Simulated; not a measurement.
**SiO2: a vibration from a frozen displacement**

Method: DFT PBE, scalar-relativistic, plane waves, PAW. Settings: plane waves to 420 eV, k-mesh 6×6×4 (Γ-centred), Gaussian smearing 0.05 eV. No spin polarisation. Energies are free energies at this smearing, counted from the undisturbed cell; pressure is positive in compression.

The starting cell (relaxed at this level):

```
Si O
1.0
     4.34600   -2.50905    0.00010
     4.34600    2.50905    0.00010
     0.00012    0.00000    5.50735
Si O
3 6
Direct
  0.47612 0.00012 0.16667
  0.52368 0.47632 0.50000
  0.99988 0.52388 0.83333
  0.25617 0.58566 0.70582
  0.84177 0.41448 0.62752
  0.58552 0.15823 0.37248
  0.15799 0.25643 0.03921
  0.41434 0.74383 0.29418
  0.74357 0.84201 0.96079
```

Atom 1 (Si) is moved by x along the Cartesian unit vector (0.000, 1.000, 0.000); the cell and all other atoms stay fixed. The cell's volume is 120.11 Å³; the moved atoms weigh 28.085 u together and the others 152.164 u.

```csv
x (Å),ΔE (meV/cell),total force on the moved atoms along the move (eV/Å),pressure (GPa)
-0.2000,767.21,7.3202,1.9819
-0.1600,500.37,6.0116,1.3271
-0.1200,287.16,4.6373,0.7936
-0.0800,130.39,3.1876,0.3928
-0.0400,33.35,1.6480,0.1374
0.0000,0.00,-0.0008,0.0417
0.0800,144.88,-3.7307,0.3926
0.1200,336.30,-5.8763,0.8749
0.1600,618.15,-8.2597,1.5882
0.2000,1000.81,-10.9239,2.5546
```

**Question.** What frequency belongs to this motion?

**Answer.** The force constant is k = −dF/dx = 43.021 eV/Å², from the parabola through x = -0.0400, 0 and 0.0800. In every cell the moved atoms swing against the rest, so the mass is μ = m₁m₂/(m₁ + m₂) = 23.709 u, and ν̃ = 521.5 cm⁻¹ × √(|k|/μ) = 702 cm⁻¹. Steps this long are already anharmonic: the energies of the same points give k = 44.079 eV/Å², so the harmonic k is uncertain by that gap or more. The pattern needn't be a normal mode: ν̃² is then a weighted mean of the squared nonzero frequencies at the zone centre of this cell, taken without macroscopic field, so it lies between the lowest and the highest of them.

**Question.** How far does the harmonic law reach?

**Answer.** At x = -0.200 Å, kx²/2 = 860.43 meV against the computed 767.21 meV (-10.8 %): the well softens in this direction at large amplitude.

Cost: 10 runs of about 4.5 core-minutes in all, on Arm Neoverse V2 (shared hosts).